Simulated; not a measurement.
## Run record: elastic constants by finite strains of SrAlSiH (P3m1)

Method: PBEsol, PAW on the program's default frozen-core files (fitted under PBE), scalar-relativistic.

The cell comes from a PAW relaxation under the same functional.

The structure is one entry of a database and needn't be the stable phase.

Command:

```sh
dft run input.yaml --threads 2 --pin off --max-ram 5120MiB --backend cpu --events-out ev --progress --plain --runs-dir out
```

Input file:

```yaml
crystal:
  lattice:
    - [4.20707681327, 0.0, 0.0]
    - [-2.10353840664, 3.64343539597, 0.0]
    - [0.0, 0.0, 4.79623227442]
  atoms:
    - { symbol: Sr, position: [0.0, 0.0, 0.005311004784] }
    - { symbol: Al, position: [0.666666666667, 0.333333333333, 0.465287004295] }
    - { symbol: Si, position: [0.333333333333, 0.666666666667, 0.554641995217] }
    - { symbol: H, position: [0.666666666667, 0.333333333333, 0.097759995705] }
kpoints:
  mp_grid: { grid: [6, 6, 4] }
scf:
  occupations: { method: fixed }
hamiltonian:
  xc: pbesol
  pseudopotentials: { kind: paw }
elastic:
  mode: relaxed_ion
  stencil: two_point
  amplitude: 0.008
```

Output (shortened where marked):

```
Warning: RAYON_NUM_THREADS=2 ignored (pool sized by the plan → 2); use --threads N
Engine: dft, aarch64-unknown-linux-gnu
Pseudopotentials: kind: paw
Pseudopotential: Sr, paw, valence charge 10, recommended cutoff 420 eV (normal), Sr.paw
Pseudopotential: Al, paw, valence charge 3, recommended cutoff 420 eV (normal), Al.paw
Pseudopotential: Si, paw, valence charge 4, recommended cutoff 420 eV (normal), Si.paw
Pseudopotential: H, paw, valence charge 1, recommended cutoff 420 eV (normal), H.paw
Functional definition: PBEsol
  exchange = pbesol_x
  correlation = pbesol_c
Crystal: 4 atoms, lattice volume = 73.518 Å³
Basis set: ecut = 420 eV, 1427 PW (Γ), exchange–correlation on 60×60×72 points (8 copies of the dense FFT grid, shifted against one another)
Bands: 13, of which v1, the nominal top of the filled ones, is band 9 counted from 1 (8 counted from 0)
Symmetry: 6 space group operations
Space group: P3m1 (ITA 156), of the structure as read, at distance tolerance 4.2e-5 Å
k-points: 24 of 144 (time reversal used)
Non-local potential: Sr, projectors of the file, l = 0: 3, l = 1: 2, l = 2: 2
Non-local potential: Al, projectors of the file, l = 0: 2, l = 1: 2, l = 2: 1
Non-local potential: Si, projectors of the file, l = 0: 2, l = 1: 2, l = 2: 2
Non-local potential: H, projectors of the file, l = 0: 2, l = 1: 1
PAW form: soft (Blöchl's): semilocal exchange-correlation on the pseudo side does not see the compensation charge
PAW frozen core: Sr, regenerated for the run's functional, and the local potential with it (the file was generated under x = pbe(κ = 0.804, μ = 0.2195149727645171), c = pbe(β = 0.06672455060314922))
PAW frozen core: Al, regenerated for the run's functional, and the local potential with it (the file was generated under x = pbe(κ = 0.804, μ = 0.2195149727645171), c = pbe(β = 0.06672455060314922))
[... 172 lines left out ...]
  reference relaxed by the batch: 7 steps; max|allowed force component| 8.30e-3 eV/Å at the deck's positions, 5.89e-6 at the last accepted step, 5.85e-6 by the solve of record
  largest displacement 2.1e-3 Å; the constants are those of the deck's cell at these positions:
  atoms:
    - { symbol: Sr, position: [1.387778780781447e-17, -1.8495166510484333e-17, 0.005513673237307115] }
    - { symbol: Al, position: [0.6666666666666666, 0.33333333333333337, 0.4653949875326125] }
    - { symbol: Si, position: [0.33333333333333337, 0.6666666666666667, 0.5542145010743101] }
    - { symbol: H, position: [0.6666666666666666, 0.33333333333333337, 0.09787683815677033] }
  C = ∂σ_k/∂η_j (tension-positive GPa; Voigt order 11 22 33 23 13 12):
       151.766     42.652     24.989     15.317     -0.000      0.000
        42.652    151.766     24.989    -15.317      0.000     -0.000
        24.880     24.880     59.511      0.000      0.000     -0.000
        15.325    -15.325     -0.000     44.422     -0.000      0.000
        -0.000      0.000      0.000     -0.000     44.422     15.325
         0.000      0.000      0.000      0.000     15.317     54.557
  reference stress σ⁰ (GPa):     -0.026     -0.026      0.102     -0.000      0.000     -0.000
  C* (energy form; C + prestress term) asymmetry max|C*_kj − C*_jk| = 1.886e-2 GPa — a small one proves nothing (zero by symmetry where the batch's group is 432, −43m or m−3m); a large one is finite-difference/SCF noise where ...
  moduli (Voigt/Reuss/Hill, GPa): K = 60.90/48.32/54.61   G = 46.72/39.74/43.23   E = 102.61   ν = 0.187
  mechanically stable: yes (min eigenvalue of sym C = 33.35 GPa)
  strain η (Voigt 11):  stress-route row diagonal C_11 = 151.77 GPa, energy-path curvature d²(F+E_count+ΔE)/dδ²/Ω₀ = 151.70 GPa
         δ    σ_11 (GPa)             F (eV)   n_scf  n_hpsi   n_pw
    -8.000e-3      -1.2676       -4655.7439105      10   11686   1444   relax 6 steps, max|allowed force component| 1.82e-5 eV/Å
     8.000e-3       1.1607       -4655.7441691      10   11991   1467   relax 6 steps, max|allowed force component| 2.15e-5 eV/Å
  strain η (Voigt 33):  stress-route row diagonal C_33 = 59.51 GPa, energy-path curvature d²(F+E_count+ΔE)/dδ²/Ω₀ = 59.39 GPa
         δ    σ_33 (GPa)             F (eV)   n_scf  n_hpsi   n_pw
    -8.000e-3      -0.3777       -4655.7457655      10    6012   1448   relax 5 steps, max|allowed force component| 1.65e-5 eV/Å
     8.000e-3       0.5744       -4655.7450349      10    6009   1464   relax 4 steps, max|allowed force component| 4.80e-6 eV/Å
  strain η (Voigt 23):  stress-route row diagonal C_44 = 44.42 GPa, energy-path curvature d²(F+E_count+ΔE)/dδ²/Ω₀ = 44.39 GPa
         δ    σ_23 (GPa)             F (eV)   n_scf  n_hpsi   n_pw
    -8.000e-3      -0.3540       -4655.7456204      10   11704   1454   relax 6 steps, max|allowed force component| 1.04e-5 eV/Å
     8.000e-3       0.3568       -4655.7456186      10   11758   1454   relax 5 steps, max|allowed force component| 4.45e-5 eV/Å
```

The calculation finished and met its thresholds.

### Elastic constants

Elastic constants of a crystal by Kohn-Sham DFT: slopes of the stress over finite engineering strains of the given cell, Voigt indices, Cartesian axes as in the input.

```json
{"Pressure at rest": "-0.017 GPa", "Least elastic eigenvalue": "33.35 GPa", "Elastically stable": "yes"}
```

```
index  elastic (GPa)
   11          151.8
   12          42.65
   13          24.93
   14          15.32
   33          59.51
   44          44.42
```

**Strained cells**

Stress of each strained cell less that at rest, tension positive.

```tsv
strain component	strain	stress xx (GPa)	stress yy (GPa)	stress zz (GPa)	stress yz (GPa)	stress xz (GPa)	stress xy (GPa)	relaxation steps
xx	-0.008	-1.242	-0.3518	-0.2064	-0.1269	0	0	6
xx	0.008	1.187	0.3306	0.1917	0.1183	0	0	6
zz	-0.008	-0.2055	-0.2055	-0.4798	0	0	0	5
zz	0.008	0.1943	0.1943	0.4723	0	0	0	4
yz	-0.008	-0.1238	0.1176	-0.0053	-0.354	0	0	6
yz	0.008	0.1212	-0.1276	-0.0054	0.3568	0	0	5
```

### Elastic moduli

Hill averages of a grain aggregate, Debye temperature from the mean sound speed over directions.

- Bulk modulus: 54.61 GPa
- Shear modulus: 43.23 GPa
- Young modulus: 102.6 GPa
- Poisson ratio: 0.1869
- Bulk over shear modulus: 1.263
- Elastic anisotropy index: 1.138
- Least young modulus: 53.12 GPa
- Largest young modulus: 152.7 GPa
- Longitudinal sound speed: 5881 m/s
- Transverse sound speed: 3649 m/s
- Elastic debye temperature: 443.7 K
- Linear compressibility (x, y, z): 3.348, 3.348, 14 1/TPa

Caveats: frozen-core PAW files fitted under PBE, their cores solved anew for the functional of the run; constants at zero field, no piezoelectric stiffening.

Time and hardware: 97 s on 2 threads of Arm Neoverse V1, on a shared host, peak memory 0.39 GiB.
